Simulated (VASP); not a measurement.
A run of VASP 6.6.1 is set up as follows.

Contents of INCAR:

```
PREC = Accurate
ENCUT = 600
EDIFF = 1E-7
ISMEAR = 1
SIGMA = 0.1
LREAL = False
LASPH = True
NELM = 80
ALGO = Normal
ISIF = 3
LWAVE = False
LCHARG = False
METAGGA = R2SCAN
LMIXTAU = True
IBRION = 2
NSW = 90
EDIFFG = -0.005
```

File KPOINTS:

```
Automatic mesh
0
Gamma
  8 8 8
```

The input POSCAR:

```
InBi                                    
1.0
    4.8546936597      0.0000000000      0.0000000000
    0.0000000000      4.8546936597     -0.0000000000
    0.0000000000      0.0000000000      5.3613869243
  In              Bi            
     2     2
Direct
     0.0000000000000000    0.0000000000000000    1.0000000000000000
     0.5000000000000000    0.5000000000000000    1.0000000000000000
     0.0000000000000000    0.5000000000000000    0.3553301490630533
     0.5000000000000000    1.0000000000000000    0.6446698509369467
```

Potentials or basis: VASP PAW PBE potentials, release 64 (In_d, Bi_d).

Command:

```sh
$ cat potpaw_PBE.64/In_d/POTCAR potpaw_PBE.64/Bi_d/POTCAR > POTCAR
$ mpirun -np 1 vasp_std > vasp.out
```

Q: Predict the relaxed cell.

A: a = 4.846 Å, b = 4.846 Å, c = 5.391 Å, α = 90.00°, β = 90.00°, γ = 90.00°.

Q: What does it give for the relaxed volume?

A: 31.65 Å³/atom.

Q: What does it give for the space group after relaxing (to 0.05 Å)?

A: P4/nmm (No. 129).

Q: What does it give for the band gap on the k mesh?

A: None (metal or under the smearing width).

Final structure:
```
CELL_PARAMETERS angstrom
4.84606 0.00000 0.00000
0.00000 4.84606 0.00000
0.00000 0.00000 5.39146
ATOMIC_POSITIONS crystal
In 0.00000 0.00000 0.00000
In 0.50000 0.50000 0.00000
Bi 0.00000 0.50000 0.35383
Bi 0.50000 0.00000 0.64617
```

Caveat: the PAW data sets were made with another functional, which shifts forces and pressure a little; spin-orbit coupling is left out, which moves the levels of the heavy elements.

Time and hardware: the r2SCAN cell relaxation behind this (4 atoms in its input) took 99 min (wall time) on one MPI rank of Intel Xeon Platinum 8488C (Sapphire Rapids). The host was shared with other jobs, which can slow a run.
